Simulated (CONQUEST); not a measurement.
The system is PW.

```
W P
1.0
     3.23800    0.00000    0.00000
     0.00000    5.71700    0.00000
     0.00000    0.00000    6.21900
W P
4 4
Direct
  0.75000 0.50000 0.67500
  0.25000 0.50000 0.32500
  0.25000 0.00000 0.17500
  0.75000 0.00000 0.82500
  0.75000 0.30000 0.12000
  0.25000 0.70000 0.88000
  0.25000 0.20000 0.62000
  0.75000 0.80000 0.38000
```

```yaml
Program: CONQUEST 1.3
Task: single point
Functional: PBE
Potentials_or_basis: PseudoDojo NC PBE, DZP, grid cutoff 120 Ha
k_mesh: 8 × 5 × 5
Occupations: fermi-dirac, width 0.05 eV
Spin: no spin polarisation
```

On this cell: pressure 28.0 GPa; largest force 3.231 eV/Å; band gap on the k mesh none (metal or under the smearing width).

The same run follows on a disturbed copy (atoms moved at random, drawn with an rms of 0.05 Å):

```
CELL_PARAMETERS angstrom
3.23800 0.00000 0.00000
0.00000 5.71700 0.00000
0.00000 0.00000 6.21900
ATOMIC_POSITIONS crystal
W 0.74541 0.50326 0.67685
W 0.25174 0.50277 0.32716
W 0.25748 0.99914 0.17568
W 0.76052 0.99804 0.81883
P 0.75552 0.29968 0.11821
P 0.24996 0.70050 0.88392
P 0.24165 0.19678 0.61438
P 0.74497 0.79743 0.37911
```

Question: What does the disturbed cell give?

Answer: The energy (extrapolated to zero smearing) moves by -20.8 meV/atom; pressure 27.1 GPa; largest force 3.432 eV/Å; band gap on the k mesh none (metal or under the smearing width).

Forces in eV/Å, atoms in the order of the input:
```
W    0.164 -0.815  0.936
W   -0.186 -0.456 -1.327
W   -0.459  0.503  0.536
W   -0.991 -0.058 -0.216
P   -0.106  0.108 -3.180
P    0.175 -0.177  3.069
P    0.763  0.404 -3.152
P    0.651  0.476  3.336
```

Stress tensor (GPa, compression positive):
```
32.74  0.02  0.03
 0.02 25.03 -0.95
 0.03 -0.95 23.54
```

Caveats: the basis of atomic orbitals isn't converged, which shifts pressures, moduli and gaps; the pressure on the cell as given is tens of GPa (some runs); forces of over 1 eV/Å show positions far from the minimum, so gaps and moduli don't describe the material at rest (some runs).

Run times: of two timed runs behind this (PBE single point), the shorter took 2.4 min of wall time and the longer 5.1 min, on one thread of Intel Xeon Platinum 8488C (Sapphire Rapids). Launch command: `OMP_NUM_THREADS=1 Conquest`. The hosts were shared, so the times are rough.
